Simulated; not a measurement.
## Be₂B

The computed numbers are results of PBEsol, scalar-relativistic (no spin polarisation) in a plane-wave PAW code at 420 eV, 12×12×12 k-mesh, Gaussian smearing of 0.05 eV; PAW files: the program's generated set soft_2.

Space group Fm-3m (No. 225). a = 4.554 Å, b = 4.554 Å, c = 4.554 Å, α = 90.00°, β = 90.00°, γ = 90.00°
```json
{"atom": "Be", "site": "8c", "symmetry": "-43m", "x": "0.2500", "y": "0.7500", "z": "0.7500"}
{"atom": "B", "site": "4a", "symmetry": "m-3m", "x": "0.0000", "y": "0.0000", "z": "0.0000"}
```

The chain of runs began from a cell as deposited in COD, expanded in volume.

The cell is relaxed to zero pressure at this level.

The run used a cell of 3 atoms; the mesh refers to it.

```json
{
  "Volume": "7.87 Å³/atom",
  "Bulk modulus (Birch–Murnaghan)": "148 GPa",
  "Pressure derivative B0′": "3.4"
}
```

**Question.** Estimate the band gap at this level of theory (PBEsol).

**Answer.** zero (metallic).

**Question.** Estimate the formation energy from the elements (0 K, uncorrected) at this level of theory (PBEsol).

**Answer.** 0.05 eV/atom (unstable against the elements).

The calculation's cell holds 7 valence electrons, an odd number. Without magnetic order each band takes two, so one stays part-filled and the crystal must be a metal.

**What was measured.** A cell as deposited of cubic Be2B (space group Fm-3m), temperature not stated, from the Crystallography Open Database (1963), has a = 4.670 Å and 8.49 Å³/atom.

**Comparison.** The computed cell (4.554 Å, 7.87 Å³/atom) differs from the database's by −7.3 % in volume, about −2.5 % in length. That is a large miss for PBEsol, or the entry is off.

Spin polarisation wasn't tried.

Cost: 5 of the runs behind this (PBEsol single point; inputs of 3 atoms) needed 0.73 to 2.7 s of wall time each (median 0.74 s), on 4 threads of Arm Neoverse N1. Launch command: `dft run input.yaml --threads 4 --pin off --max-ram 4096MiB --backend cpu --events-out ev --progress --plain --runs-dir out`. The hosts were shared with other jobs. The program was a development build.
